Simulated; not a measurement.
Working through a conversion between chain and input file of CeAu, space group Cmcm

Computed with the DFT code, driven from Python.

The cells in order, each with its output:

```python
from pathlib import Path

import dft as az
import numpy as np
```

```python
vectors = np.array([
    [1.980917, -5.686072, 0.0],
    [1.980917, 5.686072, 0.0],
    [0.0, 0.0, 4.733601],
])
xtal = (
    az.Lattice.of(vectors)
    .atom("Ce", (0.864758, 0.135242, 0.75), moment=1.3)
    .atom("Ce", (0.135242, 0.864758, 0.25), moment=-1.3)
    .atom("Au", (0.588044, 0.411956, 0.75))
    .atom("Au", (0.411956, 0.588044, 0.25))
)
```

```python
xtal.resolved().tree()["lattice"]
```

    ((1.980917, -5.686072, 0.0), (1.980917, 5.686072, 0.0), (0.0, 0.0, 4.733601))

```python
model = (
    xtal.calculation()
    .functional("r2SCAN")
    .pseudopotentials("paw")
    .basis(530)
    .kpoints(7, 7, 6)
    .occupations(az.OccupationsMethod.FERMI_DIRAC, width=150 * az.meV)
    .spin(az.SpinTreatment.COLLINEAR)
    .relax(cell=True, pressure=1)
)
Path("written.yaml").write_text(model.to_yaml())
back = az.Calculation.from_yaml("written.yaml")
print(back.to_python())
print("same input:", back.to_yaml() == model.to_yaml())
```

    (
        az.Lattice.of(((1.980917, -5.686072, 0.0), (1.980917, 5.686072, 0.0), (0.0, 0.0, 4.733601)))
        .atom("Ce", (0.864758, 0.135242, 0.75), moment=1.3)
        .atom("Ce", (0.135242, 0.864758, 0.25), moment=-1.3)
        .atom("Au", (0.588044, 0.411956, 0.75))
        .atom("Au", (0.411956, 0.588044, 0.25))
        .calculation()
        .basis(cutoff=530.0)
        .kpoints(7, 7, 6)
        .functional("r2scan")
        .pseudopotentials(kind="paw")
        .spin("collinear")
        .occupations(method="fermi_dirac", width=0.15)
        .relax(cell=True, pressure=1.0)
    )
    
    same input: True

File `written.yaml` afterwards:
```yaml
crystal:
  lattice:
    - [1.980917, -5.686072, 0.0]
    - [1.980917, 5.686072, 0.0]
    - [0.0, 0.0, 4.733601]
  atoms:
    - { symbol: Ce, position: [0.864758, 0.135242, 0.75], spin: 1.3 }
    - { symbol: Ce, position: [0.135242, 0.864758, 0.25], spin: -1.3 }
    - { symbol: Au, position: [0.588044, 0.411956, 0.75] }
    - { symbol: Au, position: [0.411956, 0.588044, 0.25] }
basis:
  ecutwfc: 530.0
kpoints:
  mp_grid:
    grid: [7, 7, 6]
hamiltonian:
  xc: r2scan
  pseudopotentials:
    kind: paw
magnetization:
  spin_polarized: true
scf:
  occupations:
    method: fermi_dirac
    width: 0.15
relax:
  cell:
    p_target: 1.0
```

The input is only written out: it wasn't run, and its settings aren't tested. The structure comes from a database and needn't be a stable phase.

Run time: the run behind this (4 atoms in its input) needed 0.4 s of wall time on one thread of Arm Neoverse V2. The host was shared, so the time is rough. The program was a development build.
